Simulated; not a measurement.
K₃Nb₃Si₂O₁₃: Coordination and 17O quadrupole coupling

Cell: an entry of the Crystallography Open Database (COD), its atoms then relaxed with PBE in this cell.

Space group P-62c (No. 190); a = 9.0120, c = 8.0270 Å, γ = 120.00°.

| site | Wyckoff | site symmetry | x | y | z |
| --- | --- | --- | --- | --- | --- |
| K | 6h | m.. | 0.3812 | 0.9669 | 0.2500 |
| Nb | 6g | .2. | 0.7618 | 0.0000 | 0.0000 |
| Si | 4f | 3.. | 0.3333 | 0.6667 | 0.9536 |
| O17 | 2d | -6.. | 0.6667 | 0.3333 | 0.2500 |
| O19 | 6h | m.. | 0.7584 | 0.0115 | 0.2500 |
| O25 | 6g | .2. | 0.1817 | 0.0000 | 0.0000 |
| O31 | 12i | 1 | 0.6871 | 0.1761 | 0.9795 |

One atom of each set is listed.

Method: Kohn–Sham DFT, PBE, plane waves and PAW, scalar-relativistic, 420 eV cutoff, Γ-centred 3×3×3 k-points, Fermi–Dirac smearing 0.02 eV.

Q(17O) = -25.58 mb.

Q: Rank these O sites by |C_Q|, smallest first.
A. O17: 2 Si at 1.63 Å, angle 180°; also 3 K at 3.00 Å
B. O19: 2 Nb at 2.01 Å, angle 173°; also 3 K at 3.07–3.22 Å
C. O25: 2 Nb at 1.94 Å, angle 146°; also 2 K at 2.81 Å
D. O31: 1 Si at 1.61 Å, 1 Nb at 2.02 Å, angle 154°; also 3 K at 2.82–3.27 Å

A: C (0.674 MHz, η = 0.93), B (1.19 MHz, η = 0.77), D (3.34 MHz, η = 0.08), A (5.80 MHz, η = 0.00).

An axis of threefold or higher order runs through O17, so V_zz lies along it and η is zero. At O31 V_zz points along the shorter of its two bonds, to Si (within 7°).

At this cell the principal stresses reach 6 GPa in size with PBE, which can matter for small gradients. Without spin–orbit coupling (the program notes it for Nb) the gradients can shift by some per cent, and by up to a factor of two, as the program warns.

The run behind this (42 atoms in its input) took 46 s of wall time on 4 threads of AMD EPYC 9R45 (Zen 5). The command was `dft run input.yaml --threads 4 --pin off --max-ram 8192MiB --backend cpu --events-out ev --progress --plain --runs-dir out`. The host was shared with other jobs. The program was a development build.
